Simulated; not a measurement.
A run on K2Pb3C3O9F2

```yaml
crystal:
  lattice:
    - [5.2989, 0.0, 0.0]
    - [-2.64945, 4.5889820121, 0.0]
    - [0.0, 0.0, 23.2326]
  atoms:
    - { symbol: K, position: [0.6666666667, 0.3333333333, 0.1533939386] }
    - { symbol: K, position: [0.3333333333, 0.6666666667, 0.6533939386] }
    - { symbol: K, position: [0.6666666667, 0.3333333333, 0.3466060614] }
    - { symbol: K, position: [0.3333333333, 0.6666666667, 0.8466060614] }
    - { symbol: Pb, position: [0.3333333333, 0.6666666667, 0.25] }
    - { symbol: Pb, position: [0.6666666667, 0.3333333333, 0.75] }
    - { symbol: Pb, position: [0.3333333333, 0.6666666667, 0.0470617632] }
    - { symbol: Pb, position: [0.6666666667, 0.3333333333, 0.5470617632] }
    - { symbol: Pb, position: [0.3333333333, 0.6666666667, 0.4529382368] }
    - { symbol: Pb, position: [0.6666666667, 0.3333333333, 0.9529382368] }
    - { symbol: C, position: [0.0, 0.0, 0.0651780813] }
    - { symbol: C, position: [0.0, 0.0, 0.5651780813] }
    - { symbol: C, position: [0.0, 0.0, 0.4348219187] }
    - { symbol: C, position: [0.0, 0.0, 0.9348219187] }
    - { symbol: C, position: [0.0, 0.0, 0.25] }
    - { symbol: C, position: [0.0, 0.0, 0.75] }
    - { symbol: O, position: [0.8588434924, 0.1411565076, 0.0648977467] }
    - { symbol: O, position: [0.7176869849, 0.8588434924, 0.5648977467] }
    - { symbol: O, position: [0.8588434924, 0.7176869849, 0.0648977467] }
    - { symbol: O, position: [0.1411565076, 0.8588434924, 0.5648977467] }
    - { symbol: O, position: [0.2823130151, 0.1411565076, 0.0648977467] }
    - { symbol: O, position: [0.1411565076, 0.2823130151, 0.5648977467] }
    - { symbol: O, position: [0.8588434924, 0.1411565076, 0.4351022533] }
    - { symbol: O, position: [0.1411565076, 0.2823130151, 0.9351022533] }
    - { symbol: O, position: [0.2823130151, 0.1411565076, 0.4351022533] }
    - { symbol: O, position: [0.1411565076, 0.8588434924, 0.9351022533] }
    - { symbol: O, position: [0.8588434924, 0.7176869849, 0.4351022533] }
    - { symbol: O, position: [0.7176869849, 0.8588434924, 0.9351022533] }
    - { symbol: O, position: [0.8588245598, 0.1411754402, 0.25] }
    - { symbol: O, position: [0.7176491196, 0.8588245598, 0.75] }
    - { symbol: O, position: [0.8588245598, 0.7176491196, 0.25] }
    - { symbol: O, position: [0.1411754402, 0.8588245598, 0.75] }
    - { symbol: O, position: [0.2823508804, 0.1411754402, 0.25] }
    - { symbol: O, position: [0.1411754402, 0.2823508804, 0.75] }
    - { symbol: F, position: [0.3333333333, 0.6666666667, 0.1458325575] }
    - { symbol: F, position: [0.6666666667, 0.3333333333, 0.6458325575] }
    - { symbol: F, position: [0.3333333333, 0.6666666667, 0.3541674425] }
    - { symbol: F, position: [0.6666666667, 0.3333333333, 0.8541674425] }
kpoints:
  mp_grid: { grid: [4, 4, 1] }
scf:
  max_iter: 60
hamiltonian:
  xc: pbe
  pseudopotentials: { kind: paw }
output:
  forces: true
  stress: true
  populations: true
  efg:
    quadrupole_moments_barn: { K: 0.0603, O: -0.02558 }
    contact_densities: true
```

```sh
dft run input.yaml --threads 4 --pin off --max-ram 8192MiB --backend cpu --events-out ev --progress --plain --runs-dir out
```

(1) What happens when this input is run?

## Answers

(1) The program refused the input. The input holds no occupation method. The program says:

```
Error: YAML parse error: `scf.occupations.method` is required: fixed only where the cell keeps a band gap throughout the run, explicit beside scf.occupations.values (under evaluate: without them), else a smearing such as fermi_dirac (scf.occupations.width is optional; its entry in the input reference gives the default)
```

Against a sound input the change was `scf.occupations`: {method: fermi_dirac, width: 0.02} → not typed; `scf.max_iter`: not typed → 60.

With the sound settings the run converges and gives V_zz (10²¹ V/m²) K -2.19 (η 0.00), Pb5 7.78 (η 0.00), Pb7 -1.42 (η 0.00), C11 2.50 (η 0.00), C15 2.64 (η 0.00), O17 10.60 (η 0.66), among others; a site carries the number of its first atom in the input. These hold for the positions as typed, which a relaxation reached. Spin–orbit coupling is left out, which by the program's warning shifts gradients at and beside heavy atoms such as Pb by some per cent, and by up to a factor of two.
